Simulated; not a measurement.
InCo3N:

```
In Co N
1.0
     3.82710    0.00000    0.00000
     0.00000    3.82710    0.00000
     0.00000    0.00000    3.82710
In Co N
1 3 1
Direct
  0.00000 0.00000 0.00000
  0.00000 0.50000 0.50000
  0.50000 0.00000 0.50000
  0.50000 0.50000 0.00000
  0.50000 0.50000 0.50000
```

The cell comes from a database or a generator and needn't be the stable form of this composition.

Base run:

| Quantity | Value |
| --- | --- |
| Program | unnamed code |
| Functional | PBEsol |
| Potentials or basis | built-in PAW |
| Cutoff | 420 eV (not typed: the program's choice for these potentials) |
| k mesh | 5 × 5 × 5 |
| Occupations | fermi-dirac, width 0.05 eV |
| Spin | collinear spin, ferromagnetic start |
| Starting moments | [0.0, 2.0, 2.0, 2.0, 0.0] μB |

Its results: band gap on the k mesh none (metal or under the smearing width); pressure -6.1 GPa; net moment 2.62 μB per cell; site moments In -0.03; Co +0.83; N +0.09 μB.

After a change of settings the same cell gave: band gap on the k mesh none (metal or under the smearing width); pressure 8.8 GPa; net moment 2.91 μB per cell; site moments In -0.03; Co +0.93; N +0.11 μB. Which change was it?
A. spin from collinear spin, ferromagnetic start to collinear spin, antiferromagnetic start; moments at the start from [0.0, 2.0, 2.0, 2.0, 0.0] to [0.0, 2.0, -2.0, 2.0, 0.0]
B. functional from PBEsol to RPBE
C. functional from PBEsol to LDA
D. functional from PBEsol to revPBE

B.

RPBE binds less tightly than PBEsol, so the same cell stands under more pressure.

Caveats: spin-orbit coupling is left out, which moves the levels of the heavy elements; the PAW data sets come from PBE, with cores solved anew for the run's functional, which leaves a small shift of forces and pressure.

Runs at the PBE level aren't shown here.

Cost: 10 timed runs behind this (inputs of 5 atoms) took 2.2 to 28 s of wall time each (median 12 s), on 2 threads of Arm Neoverse V1. For example: RPBE band structure, 11 s; PBEsol band structure, 11 s; PBEsol single point (4 runs), 2.2 to 15 s each; revPBE band structure, 15 s; LDA band structure, 15 s. Launch command: `dft run input.yaml --threads 2 --pin off --max-ram 5632MiB --backend cpu --events-out ev --progress --plain --runs-dir out`. The times give a sense of scale, and aren't a controlled comparison. The hosts were shared with other jobs. The program was a development build.
